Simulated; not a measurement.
Runs of the program on PtSe2 (Sudovikovite). It takes space group P-3m1 (No. 164, trigonal). The conventional cell has a = 3.724 Å, b = 3.724 Å, c = 5.062 Å, α = 90.00°, β = 90.00°, γ = 120.00°. Pt (site symmetry -3m) has 6 Se at 2.49 Å as nearest neighbours. Se (site symmetry 3m) is surrounded by 3 Pt at 2.49 Å.

```csv
task,level,cell,k mesh,smearing,atoms under strain,points for each segment of the path,gap on the mesh (eV),pressure (GPa),relaxed volume (Å³/atom),largest force (eV/Å)
single point,PBE,as given,8 × 8 × 5,gaussian 0.03 eV,-,-,none,7.3,-,0.57
elastic constants,LDA,as given,6 × 6 × 4,fermi-dirac 0.05 eV,relaxed,-,none,-1.5,-,-
single point,PBE,as given,8 × 8 × 5,gaussian 0.011 eV,-,-,none,7.3,-,0.57
relaxation of cell and atoms,revPBE,relaxed,8 × 8 × 5,fermi-dirac 0.05 eV,-,-,(c),0.0,33.59,-
relaxation of cell and atoms,PBE,relaxed,8 × 8 × 5,fermi-dirac 0.05 eV,-,-,0.90,0.0,26.62,-
relaxation of cell and atoms,RPBE,relaxed,8 × 8 × 5,fermi-dirac 0.05 eV,-,-,1.28,0.0,32.83,-
single point,PBE,as given,8 × 8 × 5,gaussian 0.023 eV,-,-,none,7.3,-,0.57
single point,PBE,as given,8 × 8 × 5,gaussian 0.026 eV,-,-,none,7.3,-,0.57
band structure,LDA,as given,8 × 8 × 5,fermi-dirac 0.05 eV,-,14,none,(a),-,(b)
single point,PBE,as given,8 × 8 × 5,gaussian 0.024 eV,-,-,none,7.3,-,0.57
relaxation of cell and atoms,PBEsol,relaxed,8 × 8 × 5,fermi-dirac 0.05 eV,-,-,-,0.0,19.78,-
band structure,BLYP,as given,8 × 8 × 5,fermi-dirac 0.05 eV,-,14,none,14.6,-,1.03
```

Alike in all rows: potentials or basis built-in PAW; no spin polarisation; cutoff (eV) 420.

Fill in the values left out.

(a) -0.5; (b) 0.20; (c) 1.32.

Caveats: the PAW data sets come from PBE, with cores solved anew for the run's functional, which leaves a small shift of forces and pressure (some runs); spin-orbit coupling is left out, which moves the levels of the heavy elements (some runs); the plane-wave basis is chosen anew once the cell has moved, so the energies of steps on either side of that aren't comparable (some runs); the volume moved by over 15 % (some runs); odd divisions of the mesh miss points on the zone boundary, where band edges often lie, so the gap on the mesh can be too wide (some runs); this functional lacks dispersion, which binds the layers, so the pressure and a relaxed spacing across them are unreliable, and here the layers came unbound (some runs); elastic constants of metals need much finer meshes, so these are rough (some runs).

A k mesh can miss the band edges, and the runs leave out spin-orbit coupling on Pt, Se.

A gap of «none» marks a metal or a gap under the smearing width.

Run times: 12 timed runs behind this (inputs of 3 atoms) took 2.7 s to 5.1 min of wall time each (median 15 s), on 2 threads of Intel Xeon Platinum 8259CL (Skylake/Cascade Lake) or Intel Xeon at 2.5 GHz (Skylake/Cascade Lake). For example: LDA band structure, 4.9 s; PBE single point (5 runs), 2.7 to 10 s each; PBEsol cell relaxation, 47 s; PBE cell relaxation, 50 s; RPBE cell relaxation, 3.7 min; revPBE cell relaxation, 5.1 min. Launch command: `dft run input.yaml --threads 2 --pin off --max-ram 5632MiB --backend cpu --events-out ev --progress --plain --runs-dir out`. This isn't a like-for-like benchmark. The hosts were shared, so the times are rough. The program was a development build.
